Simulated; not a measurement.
## What is wrong with this input? (SnAu)

Someone meant to compute SnAu with PBEsol, plane waves and PAW and wrote this input.

```yaml
crystal:
  lattice:
    - [4.3139984447, 0.0, 0.0]
    - [-2.1569992223, 3.736032245, 0.0]
    - [0.0, 0.0, 5.512]
  atoms:
    - { symbol: Sn, position: [0.3869319927, 0.6675045921, 0.2709902732] }
    - { symbol: Sn, position: [0.6575055579, 0.334628863, 0.7966102136] }
    - { symbol: Au, position: [-0.029070367, -0.0190672348, 0.0382256866] }
    - { symbol: Au, position: [0.0153850556, 0.0154133726, 0.4724475761] }
basis:
  ecutwfc: 420
kpoints:
  mp_grid: { grid: [6, 6, 4] }
hamiltonian:
  xc: pbesol
scf:
  occupations: { method: gaussian, width: 0.1 }
output:
  forces: true
  stress: true
  eigenvalues: true
relax:
  adjacent_minimum: "off"
  f_tol: 0.005
  max_steps: 1
  cell: { stress_tol: 0.05 }
```

Command:

```bash
dft run input.yaml --threads 1 --pin off --max-ram 2560MiB --backend cpu --events-out ev --progress --plain --runs-dir out
```

The program printed (HF is the Harris–Foulkes energy, dr2 the density residual in eV):

```text
Crystal: 4 atoms, lattice volume = 88.838 Å³
Basis set: ecut = 420 eV, 1753 PW (Γ), exchange–correlation on 60×60×80 points (8 copies of the dense FFT grid, shifted against one another)
Bands: 40, of which v1, the nominal top of the filled ones, is band 33 counted from 1 (32 counted from 0)
Symmetry: 1 space group operations
Space group: P1 (ITA 1), of the structure as read, at distance tolerance 4.5e-5 Å
k-points: 76 of 144 (time reversal used)
PAW frozen core: Sn, regenerated for the run's functional, and the local potential with it (the file was generated under x = pbe(κ = 0.804, μ = 0.2195), c = pbe(β = 0.0667))
PAW frozen core: Au, regenerated for the run's functional, and the local potential with it (the file was generated under x = pbe(κ = 0.804, μ = 0.2195), c = pbe(β = 0.0667))
Initial density: superposition of atomic densities, corrected by the library's trained network
SCF iter   1: HF=-37913.341675 eV  Δρ=4.27e-3  dr2=1.24e-2
SCF iter   2: HF=-37913.340693 eV  Δρ=2.41e-3  dr2=4.34e-3
SCF iter   3: HF=-37913.338601 eV  Δρ=3.86e-4  dr2=1.30e-4
SCF iter   4: HF=-37913.338581 eV  Δρ=8.38e-5  dr2=7.83e-6
   ...
SCF iter   8: HF=-37913.338581 eV  Δρ=8.14e-7  dr2=4.34e-10
SCF iter   9: HF=-37913.338581 eV  Δρ=2.59e-7  dr2=9.23e-11
SCF iter  10: F=-37913.338581 eV  HF=-37913.338581 eV  Δρ=7.57e-8  dr2=4.44e-12
SCF 1 converged in 10 iterations: F = -37913.338581 eV  dr2 = 4.44e-12
relax step   1: F+E_penalty+E_count = -37913.33858143 eV  Δ(F+E_penalty+E_count) = +0.000e0 eV  max|allowed force component| = 5.639e0 eV/Å  Δτ_max = 0.0000 Å  P = +10.162 GPa  Ω = 88.838 Å³  (10 SCF iters, accepted)
Step failed. What follows is not a result of the run: it is the report of the last solve that finished, which converged after 10 SCF iterations.
Free energy (F): -37913.338581 eV
E sigma→0 (E₀):  -37913.333398 eV
Entropy (-TS):   -0.010368 eV (-2.592 meV/atom)
Fermi energy:    14.678571 eV
--- Forces (eV/Å), atoms counted from 1 ---
  atom   1  Sn    -2.27455987    -0.67903525     0.37749763
  atom   2  Sn    -0.04286055    -0.20441190    -0.75134828
  atom   3  Au     1.19935371     0.59819772    -5.26469185
  atom   4  Au     1.11806673     0.28524821     5.63854202
--- Stress (GPa, compression-positive) ---
        6.587730       5.046909      -0.203897
        5.046909       6.378576       0.281737
       -0.203897       0.281737      17.520372
  P = ⅓ Tr σ = 10.1622 GPa (101.622 kbar)
```

Task: What is the cause?
A. A smearing wider than the gap allows
B. An atom listed twice
C. No spin polarisation on a magnet
D. An atom left out of the cell, with fixed occupations
E. A relaxation cut at too few steps

Result: E. Forces or stress still stood over their tolerances at the last step allowed. The cure is more steps.

Fix:

```diff
 relax:
-  max_steps: 1
+  max_steps: 100
```

With the mended input the run converges and gives a pressure of -0.02 GPa, no gap.

Time of the mended run: 2.8 min on 1 thread of Arm Neoverse V2, on a shared host, peak memory 0.47 GiB.